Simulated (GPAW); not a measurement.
Runs of GPAW 26.7.0 on SiC (Moissanite 3C). The structure is cubic, space group F-43m (No. 216). The conventional cell has a = 4.358 Å, b = 4.358 Å, c = 4.358 Å, α = 90.00°, β = 90.00°, γ = 90.00°. Si (site symmetry -43m) is surrounded by 4 C at 1.89 Å. C (site symmetry -43m) is surrounded by 4 Si at 1.89 Å. 

```csv
task,level,potentials or basis,cell,k mesh,cutoff (eV),smearing,maxiter,band path,band points,convergence,supercell,mesh quality,gap on the mesh (eV),pressure (GPa),V0 of scaled cells (Å³/atom),B0 (GPa)
band structure,BP86,"PAW data sets generated in the run's folder for this functional, pw",as given,10 × 10 × 10,800,fermi-dirac 0.05 eV,150,"GXWKGLUWLK,UX",80,-,-,not flagged,(a),5.6,-,-
equation of state,PBEint,"PAW data sets generated in the run's folder for this functional, pw",as given,10 × 10 × 10,800,fermi-dirac 0.05 eV,150,-,-,-,-,not flagged,-,-,10.48,218
equation of state,PW91+D3(BJ),"PAW data sets generated in the run's folder for this functional, pw",as given,10 × 10 × 10,800,fermi-dirac 0.05 eV,150,-,-,-,-,not flagged,-,-,10.39,219
single point,LDA,"the program's PAW data sets (release 1.2.1) made for this functional, pw",as given,8 × 8 × 8,650,fermi-dirac 0.05 eV,120,-,-,default,-,not flagged,1.31,(c),-,-
equation of state,revPBE+D3(BJ),"the program's PAW data sets (release 1.2.1) made for this functional, pw",as given,10 × 10 × 10,800,fermi-dirac 0.05 eV,150,-,-,-,-,not flagged,-,-,10.24,224
equation of state,BP86,"PAW data sets generated in the run's folder for this functional, pw",as given,10 × 10 × 10,800,fermi-dirac 0.05 eV,150,-,-,-,-,not flagged,-,-,(b),208
band structure,MS2,"GPAW PAW data sets (gpaw-data 1.2.1), pw",as given,10 × 10 × 10,800,fermi-dirac 0.05 eV,150,"GXWKGLUWLK,UX",60,-,-,not flagged,1.67,0.8,-,-
gruneisen,rSCAN+D3(BJ),"GPAW PAW data sets (gpaw-data 1.2.1), pw",relaxed,7 × 7 × 7,680,fermi-dirac 0.05 eV,150,-,-,density=1e-06 eigenstates=1e-09,1 × 1 × 1,not flagged,1.99,0.0,-,-
single point,PBE,"GPAW PAW data sets (gpaw-data 1.2.1), pw",as given,10 × 10 × 10,800,gaussian 0.028 eV,150,-,-,-,-,not flagged,1.35,4.5,-,-
band structure,OLYP,"PAW data sets generated in the run's folder for this functional, pw",as given,10 × 10 × 10,800,fermi-dirac 0.05 eV,150,"GXWKGLUWLK,UX",80,-,-,not flagged,(d),3.2,-,-
band structure,LDA,"the program's PAW data sets (release 1.2.1) made for this functional, pw",as given,10 × 10 × 10,800,fermi-dirac 0.05 eV,150,"GXWKGLUWLK,UX",100,-,-,not flagged,1.31,-3.3,-,-
```

Alike in all rows: no spin polarisation.

Question: Fill in the values left out.

Answer: (a) 1.44; (b) 10.62; (c) -3.2; (d) 1.40.

Caveats: the cutoff is short for stress and forces, so pressures can be off by a GPa or more (some runs); the PAW data sets were made with another functional, which shifts forces and pressure a little (some runs); the density grid can change from cell to cell, which puts small steps into energies and stress (some runs); the LO-TO splitting is left out (some runs); an odd mesh through Γ misses points on the zone boundary, where band edges often lie (some runs).

Not every run made on this cell is shown here.

Cost: 11 timed runs behind this (inputs of 2 atoms) needed 4.4 s to 3 min of wall time each (median 43 s), on one thread of various Arm Neoverse and Intel Xeon processors. For example: LDA single point, 4.4 s; BP86 band structure, 23 s; LDA band structure, 31 s; PBEint equation of state, 43 s; BP86 equation of state, 82 s; MS2 band structure, 2.1 min. The times give a sense of scale, and aren't a controlled comparison. The hosts were shared with other jobs.
